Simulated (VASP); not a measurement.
# EuO (Fm-3m) in VASP: a series of runs

Runs on EuO. Level: PBE+U. Tasks: single point.

Program: VASP 6.6.1. These are calculated values, not measurements. Logs are shortened: lines on timing, memory, paths and dates and some standing lists are left out, and cuts for length are marked.

**Experimental background.**

From a printed reference work, monograph, for a bulk crystal of EuO at 300 K: band gap 1.115 eV (optical).

The runs below are set against these values where they give the same quantity.

## Step 1: The cell of the first run

Symmetry: Fm-3m, No. 225, cubic system. The conventional cell has a = 5.144 Å, b = 5.144 Å, c = 5.144 Å, α = 90.00°, β = 90.00°, γ = 90.00°. Within 3.4 Å of Eu (site symmetry m-3m) lie 6 O at 2.57 Å. O (site symmetry m-3m) has 6 Eu at 2.57 Å within 3.4 Å.

## Step 2: Single point, PBE+U, collinear spin, ferromagnetic start

INCAR reads:

```
PREC = Accurate ; ENCUT = 600
EDIFF = 1E-6 ; ISMEAR = -1
SIGMA = 0.15 ; LREAL = F
LASPH = T ; NELM = 200
ALGO = Normal ; ISIF = 2
LWAVE = F ; LCHARG = T
ISPIN = 2 ; MAGMOM = 7 0
LORBIT = 11 ; LMAXMIX = 6
LDAU = T ; LDAUTYPE = 2
LDAUL = 3 -1 ; LDAUU = 2 0
LDAUJ = 0 0 ; LDAUPRINT = 1
GGA = PE ; LELF = T
LVHAR = T ; NBANDS = 22
GGA_COMPAT = F
```

KPOINTS reads:

```
regular mesh
0
Gamma
  9 9 9
```

POSCAR reads:

```
EuO
1.0
    0.0000000000      2.5719500000      2.5719500000
    2.5719500000      0.0000000000      2.5719500000
    2.5719500000      2.5719500000      0.0000000000
Eu O
1 1
Direct
    0.0000000000      0.0000000000      0.0000000000
    0.5000000000      0.5000000000      0.5000000000
```

Potentials or basis: VASP PAW PBE potentials, release 64 (Eu, O).

On the command line:

```sh
> cat potpaw_PBE.64/Eu/POTCAR potpaw_PBE.64/O/POTCAR > POTCAR
> mpirun -np 1 vasp_std > vasp.out
```

OUTCAR:

```text
PREC = Accurate
   ENCUT = 600
   EDIFF = 1E-6
   ISMEAR = -1
   LREAL = F
   LASPH = T
   NELM = 200
   ISIF = 2
   ISPIN = 2
   LORBIT = 11
   GGA = PE

 ion  position               nearest neighbor table
   1  0.000  0.000  0.000-   2 2.57   2 2.57   2 2.57   2 2.57   2 2.57   2 2.57
   2  0.500  0.500  0.500-   1 2.57   1 2.57   1 2.57   1 2.57   1 2.57   1 2.57

  LATTYP: Found a face centered cubic cell.
 ALAT       =     5.1439000000

  Lattice vectors:

 A1 = (   0.0000000000,   2.5719500000,   2.5719500000)
 A2 = (   2.5719500000,   0.0000000000,   2.5719500000)
 A3 = (   2.5719500000,   2.5719500000,   0.0000000000)

Analysis of symmetry for initial positions (statically):
=====================================================================
 Subroutine PRICEL returns:
 Original cell was already a primitive cell.

 Routine SETGRP: Setting up the symmetry group for a
 face centered cubic supercell.

 Subroutine GETGRP returns: Found 48 space group operations
 (whereof 48 operations were pure point group operations)
 out of a pool of 48 trial point group operations.

The static configuration has the point symmetry O_h .

Analysis of symmetry for dynamics (positions and initial velocities):
=====================================================================
 Subroutine PRICEL returns:
 Original cell was already a primitive cell.

 Routine SETGRP: Setting up the symmetry group for a
 face centered cubic supercell.

 Subroutine GETGRP returns: Found 48 space group operations
 (whereof 48 operations were pure point group operations)
 out of a pool of 48 trial point group operations.

The dynamic configuration has the point symmetry O_h .

Analysis of structural, dynamic, and magnetic symmetry:
=====================================================================
 Subroutine PRICEL returns:
 Original cell was already a primitive cell.

 Routine SETGRP: Setting up the symmetry group for a
 face centered cubic supercell.

 Subroutine GETGRP returns: Found 48 space group operations
 (whereof 48 operations were pure point group operations)
 out of a pool of 48 trial point group operations.

The overall configuration has the point symmetry O_h .

 Subroutine INISYM returns: Found 48 space group operations
 (whereof 48 operations are pure point group operations),
 and found     1 'primitive' translations

----------------------------------------------------------------------------------------

                                     Primitive cell

  volume of cell :      34.0265

  direct lattice vectors                    reciprocal lattice vectors
     0.000000000  2.571950000  2.571950000    -0.194405023  0.194405023  0.194405023
     2.571950000  0.000000000  2.571950000     0.194405023 -0.194405023  0.194405023
     2.571950000  2.571950000  0.000000000     0.194405023  0.194405023 -0.194405023

  length of vectors
     3.637286572  3.637286572  3.637286572     0.336719378  0.336719378  0.336719378

[... 113 lines left out ...]
   LEPSILON=     F    determine dielectric tensor
   LRPA    =     F    only Hartree local field effects (RPA)
 spin polarized calculation
  energy-cutoff  :      600.00
  volume of cell :       34.03
 maximum number of plane-waves:      1153
 NGX is ok and might be reduce to    30
   NGX = 15   NGY = 15   NGZ = 15

atom =   1  type =  1  l = 3

 onsite density matrix

spin component  1

  0.9506 -0.0000 -0.0091  0.0000 -0.0000  0.0000 -0.0000
 -0.0000  0.9411  0.0000 -0.0000 -0.0000  0.0000  0.0000
 -0.0091  0.0000  0.9553  0.0000 -0.0000 -0.0000 -0.0000
  0.0000 -0.0000  0.0000  0.9435  0.0000 -0.0000  0.0000
 -0.0000 -0.0000 -0.0000  0.0000  0.9553 -0.0000  0.0091
  0.0000  0.0000 -0.0000 -0.0000 -0.0000  0.9624 -0.0000
 -0.0000  0.0000 -0.0000  0.0000  0.0091 -0.0000  0.9506

spin component  2

  0.0043 -0.0000  0.0020  0.0000 -0.0000  0.0000 -0.0000
 -0.0000  0.0001  0.0000  0.0000 -0.0000 -0.0000  0.0000
  0.0020  0.0000  0.0032 -0.0000 -0.0000  0.0000 -0.0000
  0.0000  0.0000 -0.0000  0.0058 -0.0000  0.0000  0.0000
 -0.0000 -0.0000 -0.0000 -0.0000  0.0032 -0.0000 -0.0020
  0.0000 -0.0000  0.0000  0.0000 -0.0000  0.0017  0.0000
 -0.0000  0.0000 -0.0000  0.0000 -0.0020  0.0000  0.0043

 occupancies and eigenvectors

  o =  0.0001  v =  0.0000  0.0000  0.0000  0.0000  0.0000  0.0000  0.0000  0.0000  1.0000 -0.0000 -0.0000 -0.0000  0.0000 -0.0000      0.0000  0.0000  0.0000  0.0000  0.0000  0.0000  0.0000  0.0000  0.0000  0.0000  0.0000  0.0000  0.0000  0.0000
  o =  0.0017  v =  0.0000  0.0000  0.0000  0.0000  0.0000  0.0000  0.0000  0.0005  0.0000 -0.0007 -0.0000  0.7906  0.0055  0.6124      0.0000  0.0000  0.0000  0.0000  0.0000  0.0000  0.0000  0.0000  0.0000  0.0000  0.0000  0.0000  0.0000  0.0000
  o =  0.0017  v =  0.0000  0.0000  0.0000  0.0000  0.0000  0.0000  0.0000  0.6116 -0.0000 -0.7896 -0.0000 -0.0009  0.0491 -0.0007      0.0000  0.0000  0.0000  0.0000  0.0000  0.0000  0.0000  0.0000  0.0000  0.0000  0.0000  0.0000  0.0000  0.0000
  o =  0.0017  v =  0.0000  0.0000  0.0000  0.0000  0.0000  0.0000  0.0000  0.0301  0.0000 -0.0388  0.0000  0.0043 -0.9988  0.0033      0.0000  0.0000  0.0000  0.0000  0.0000  0.0000  0.0000  0.0000  0.0000  0.0000  0.0000  0.0000  0.0000  0.0000
  o =  0.0058  v =  0.0000  0.0000  0.0000  0.0000  0.0000  0.0000  0.0000 -0.7906 -0.0000 -0.6124  0.0027  0.0005 -0.0000 -0.0007      0.0000  0.0000  0.0000  0.0000  0.0000  0.0000  0.0000  0.0000  0.0000  0.0000  0.0000  0.0000  0.0000  0.0000
  o =  0.0058  v =  0.0000  0.0000  0.0000  0.0000  0.0000  0.0000  0.0000  0.0007 -0.0000  0.0006  0.0109  0.6123 -0.0000 -0.7905      0.0000  0.0000  0.0000  0.0000  0.0000  0.0000  0.0000  0.0000  0.0000  0.0000  0.0000  0.0000  0.0000  0.0000
  o =  0.0058  v =  0.0000  0.0000  0.0000  0.0000  0.0000  0.0000  0.0000 -0.0021 -0.0000 -0.0016 -0.9999  0.0067 -0.0000 -0.0086      0.0000  0.0000  0.0000  0.0000  0.0000  0.0000  0.0000  0.0000  0.0000  0.0000  0.0000  0.0000  0.0000  0.0000
  o =  0.9411  v =  0.0000 -1.0000  0.0000  0.0000 -0.0000 -0.0000  0.0000  0.0000  0.0000  0.0000  0.0000  0.0000  0.0000  0.0000      0.0000  0.0000  0.0000  0.0000  0.0000  0.0000  0.0000  0.0000  0.0000  0.0000  0.0000  0.0000  0.0000  0.0000
  o =  0.9435  v = -0.0010  0.0000 -0.0008  0.9734 -0.1402 -0.0000  0.1810  0.0000  0.0000  0.0000  0.0000  0.0000  0.0000  0.0000      0.0000  0.0000  0.0000  0.0000  0.0000  0.0000  0.0000  0.0000  0.0000  0.0000  0.0000  0.0000  0.0000  0.0000
  o =  0.9435  v =  0.0005  0.0000  0.0004 -0.2289 -0.5961  0.0000  0.7696  0.0000  0.0000  0.0000  0.0000  0.0000  0.0000  0.0000      0.0000  0.0000  0.0000  0.0000  0.0000  0.0000  0.0000  0.0000  0.0000  0.0000  0.0000  0.0000  0.0000  0.0000
  o =  0.9435  v =  0.7906  0.0000  0.6124  0.0014  0.0002  0.0000 -0.0003  0.0000  0.0000  0.0000  0.0000  0.0000  0.0000  0.0000      0.0000  0.0000  0.0000  0.0000  0.0000  0.0000  0.0000  0.0000  0.0000  0.0000  0.0000  0.0000  0.0000  0.0000
  o =  0.9624  v =  0.0010  0.0000 -0.0013  0.0000  0.1032 -0.9914  0.0800  0.0000  0.0000  0.0000  0.0000  0.0000  0.0000  0.0000      0.0000  0.0000  0.0000  0.0000  0.0000  0.0000  0.0000  0.0000  0.0000  0.0000  0.0000  0.0000  0.0000  0.0000
  o =  0.9624  v = -0.0001 -0.0000  0.0001  0.0000  0.7838  0.1306  0.6071  0.0000  0.0000  0.0000  0.0000  0.0000  0.0000  0.0000      0.0000  0.0000  0.0000  0.0000  0.0000  0.0000  0.0000  0.0000  0.0000  0.0000  0.0000  0.0000  0.0000  0.0000
  o =  0.9624  v =  0.6124 -0.0000 -0.7906  0.0000 -0.0001  0.0016 -0.0000  0.0000  0.0000  0.0000  0.0000  0.0000  0.0000  0.0000      0.0000  0.0000  0.0000  0.0000  0.0000  0.0000  0.0000  0.0000  0.0000  0.0000  0.0000  0.0000  0.0000  0.0000

 number of electron      22.9999999 magnetization       6.9704587

 Free energy of the ion-electron system (eV)
  ---------------------------------------------------
  ext. energy  EPLUGINS =         0.00000000
  ---------------------------------------------------
  free energy    TOTEN  =       -21.69249402 eV

  energy without entropy =      -21.61110289  energy(sigma->0) =      -21.65179846

 E-fermi :   4.6394     XC(G=0): -10.8350

 val. band max:        4.5447553170   @ k =   0.4444   0.3333   0.0000
 cond. band min:       4.7163444103   @ k =  -0.4444   0.4444   0.1111
 fundamental gap:      0.1715890933
 Fermi energy:         4.6393914407

 spin component 1

 k-point     1 :       0.0000    0.0000    0.0000
  band No.  band energies     occupation
      1     -36.5864      1.00000
      2     -15.0371      1.00000
      3     -15.0371      1.00000
      4     -15.0371      1.00000
      5     -14.0112      1.00000
      6       0.7911      1.00000
[... 1193 lines left out ...]
     21      12.8216      0.00000
     22      15.8929      0.00000

 [... further k-points ...]

------------------------ aborting loop because EDIFF is reached ----------------------------------------

  FORCE on cell =-STRESS in cart. coord.  units (eV):
  Direction    XX          YY          ZZ          XY          YZ          ZX
  --------------------------------------------------------------------------------------
  -------------------------------------------------------------------------------------
  Total       -0.5554227     -0.5554227     -0.5554227      0.0000000     -0.0000000      0.0000000
  in kB      -26.1527065    -26.1527065    -26.1527065      0.0000000     -0.0000000      0.0000000
  external PRESSURE =     -26.1527065 kB  Pullay stress =       0.0000000 kB

 VOLUME and BASIS-vectors are now :
 -----------------------------------------------------------------------------
  energy-cutoff  :      600.00
  volume of cell :       34.03
      direct lattice vectors                 reciprocal lattice vectors
     0.000000000  2.571950000  2.571950000    -0.194405023  0.194405023  0.194405023
     2.571950000  0.000000000  2.571950000     0.194405023 -0.194405023  0.194405023
     2.571950000  2.571950000  0.000000000     0.194405023  0.194405023 -0.194405023

 POSITION                                       TOTAL-FORCE (eV/Angst)
 -----------------------------------------------------------------------------------
      0.00000      0.00000      0.00000        -0.000000      0.000000      0.000000
      2.57195      2.57195      2.57195         0.000000      0.000000      0.000000
 -----------------------------------------------------------------------------------
    total drift:                                0.000000      0.000000      0.000000

  FREE ENERGIE OF THE ION-ELECTRON SYSTEM (eV)
  ---------------------------------------------------
  free  energy   TOTEN  =       -21.6924940219 eV

  energy  without entropy=      -21.6111028933  energy(sigma->0) =      -21.65179846

 total charge

# of ion       s       p       d       f       tot
--------------------------------------------------
    1        2.031   5.775   0.366   6.673  14.845
    2        1.551   3.398   0.000   0.000   4.949
--------------------------------------------------
tot          3.583   9.173   0.366   6.673  19.794

 magnetization (x)

# of ion       s       p       d       f       tot
--------------------------------------------------
    1       -0.013  -0.109   0.119   6.630   6.627
    2       -0.004  -0.091   0.000   0.000  -0.095
--------------------------------------------------
tot         -0.017  -0.200   0.119   6.630   6.532
```

Run time: 1.9 min. Hardware: 1 thread of Intel Xeon Platinum 8375C at 2.90GHz (Ice Lake), shared host; peak memory 0.23 GiB.

Results:

| Item | Value |
| --- | --- |
| Free energy | -21.6925 eV |
| Pressure | -2.6 GPa |
| Band gap on the k mesh | zero (filled and empty bands overlap) |
| Net moment | 6.97 μB per cell |
| Site moments | Eu +6.63; O -0.10 μB |
| Valence electrons inside the program's atomic spheres | Eu 14.85; O 4.95 |

Levels at points of the mesh, in eV from the Fermi level:
Spin up:
| k point | band 11 | band 12 | band 13 | band 14 | band 15 | band 16 | band 17 | band 18 | band 19 | band 20 |
| --- | --- | --- | --- | --- | --- | --- | --- | --- | --- | --- |
| (0.00, 0.00, 0.00) | -0.64 | -0.64 | -0.28 | -0.26 | -0.26 | -0.26 | 1.76 | 1.76 | 1.76 | 4.00 |
Spin down:
| k point | band 6 | band 7 | band 8 | band 9 | band 10 | band 11 |
| --- | --- | --- | --- | --- | --- | --- |
| (0.00, 0.00, 0.00) | -3.68 | -3.68 | -3.68 | 0.71 | 2.82 | 2.82 |

Eigenvalues of the final occupation matrices:
| site | spin | trace | eigenvalues |
| --- | --- | --- | --- |
| site 1 f | 1 | 6.66 | 0.94 0.94 0.94 0.94 0.96 0.96 0.96 |
| site 1 f | 2 | 0.02 | 0.00 0.00 0.00 0.00 0.01 0.01 0.01 |

Caveat: spin-orbit coupling is left out, which moves the levels of the heavy elements; a cell with one magnetic atom can't hold antiferromagnetic order, which such compounds often take. The state reached can hang on the start; a lower one may exist.

## Step 3: Single point, PBE+U, collinear spin, ferromagnetic start

INCAR reads:

```
SYSTEM = EuO
ALGO = Normal
EDIFF = 1E-6
ENCUT = 600
GGA = PE
GGA_COMPAT = .False.
ISIF = 2
ISMEAR = -1
ISPIN = 2
LASPH = .True.
LCHARG = .False.
LDAU = .True.
LDAUJ = 0 0
LDAUL = 3 -1
LDAUPRINT = 1
LDAUTYPE = 2
LDAUU = 4 0
LMAXMIX = 6
LORBIT = 11
LREAL = .False.
LWAVE = .False.
MAGMOM = 7 0
NBANDS = 22
NELM = 200
PREC = Accurate
SIGMA = 0.15
```

KPOINTS reads:

```
k-points
0
Gamma
  9 9 9
  0 0 0
```

POSCAR is that of step 2.

Potentials or basis: VASP PAW PBE potentials, release 64 (Eu, O).

On the command line:

```sh
> cat potpaw_PBE.64/Eu/POTCAR potpaw_PBE.64/O/POTCAR > POTCAR
> mpirun -np 1 vasp_std > vasp.out
```

It took 92 s on 1 thread of Intel Xeon Platinum 8375C at 2.90GHz (Ice Lake), shared host; peak memory 0.23 GiB.

It converged, with:

| Item | Value |
| --- | --- |
| Free energy | -21.3828 eV |
| Pressure | -0.7 GPa |
| Band gap on the k mesh | zero (filled and empty bands overlap) |
| Net moment | 6.99 μB per cell |
| Site moments | Eu +6.68; O -0.10 μB |
| Valence electrons inside the program's atomic spheres | Eu 14.90; O 4.95 |

Levels at points of the mesh, in eV from the Fermi level:
Spin up:
```csv
k point,band 13,band 14,band 15,band 16,band 17,band 18
"(0.00, 0.00, 0.00)",-0.32,-0.32,-0.32,0.09,2.13,2.13
```
Spin down:
```csv
k point,band 6,band 7,band 8,band 9,band 10,band 11
"(0.00, 0.00, 0.00)",-3.36,-3.36,-3.36,1.00,3.16,3.16
```

Eigenvalues of the final occupation matrices:
| site | spin | trace | eigenvalues |
| --- | --- | --- | --- |
| site 1 f | 1 | 6.73 | 0.95 0.96 0.96 0.96 0.97 0.97 0.97 |
| site 1 f | 2 | 0.02 | 0.00 0.00 0.00 0.00 0.01 0.01 0.01 |

Caveat: spin-orbit coupling is left out, which moves the levels of the heavy elements; a cell with one magnetic atom can't hold antiferromagnetic order, which such compounds often take. The state reached can hang on the start; a lower one may exist.

## Step 4: Single point, PBE+U, collinear spin, ferromagnetic start

INCAR reads:

```
SYSTEM = EuO
PREC = Accurate
ENCUT = 600
EDIFF = 1E-6
ISMEAR = -1
SIGMA = 0.15
LREAL = .FALSE.
LASPH = .TRUE.
NELM = 200
ALGO = Normal
ISIF = 2
LWAVE = .FALSE.
LCHARG = .FALSE.
ISPIN = 2
MAGMOM = 7 0
LORBIT = 11
LMAXMIX = 6
LDAU = .TRUE.
LDAUTYPE = 2
LDAUL = 3 -1
LDAUU = 6 0
LDAUJ = 0 0
LDAUPRINT = 1
GGA = PE
NBANDS = 22
GGA_COMPAT = .FALSE.
```

KPOINTS reads:

```
regular mesh
0
G
  9 9 9
  0 0 0
```

POSCAR is that of step 3.

On the command line:

```sh
> cat potpaw_PBE.64/Eu/POTCAR potpaw_PBE.64/O/POTCAR > POTCAR
> mpirun -np 1 vasp_std > vasp.out
```

Wall time 96 s (1 thread of Intel Xeon Platinum 8375C at 2.90GHz (Ice Lake), shared host); peak memory 0.23 GiB.

The run converged. Its results:

* Free energy: -21.1402 eV
* Pressure: 1.0 GPa
* Net moment: 7.00 μB per cell
* Site moments: Eu +6.72; O -0.10 μB
* Valence electrons inside the program's atomic spheres: Eu 14.95; O 4.96

Levels at points of the mesh, in eV from the Fermi level:
Spin up:
```
           k point  band 13  band 14  band 15  band 16  band 17  band 18
(0.00, 0.00, 0.00)    -0.42    -0.42    -0.42     0.50     2.54     2.54
```
Spin down:
```csv
k point,band 4,band 5,band 6,band 7,band 8,band 9,band 10,band 11,band 12,band 13
"(0.00, 0.00, 0.00)",-16.33,-16.33,-3.00,-3.00,-3.00,1.32,3.52,3.52,3.52,5.88
```

Eigenvalues of the final occupation matrices:
```tsv
site	spin	trace	eigenvalues
site 1 f	1	6.80	0.96 0.97 0.97 0.97 0.97 0.97 0.97
site 1 f	2	0.02	0.00 0.00 0.00 0.00 0.00 0.00 0.00
```

Caveat: spin-orbit coupling is left out, which moves the levels of the heavy elements; a cell with one magnetic atom can't hold antiferromagnetic order, which such compounds often take. The state reached can hang on the start; a lower one may exist.

(Part 1 of 2 ends here.)
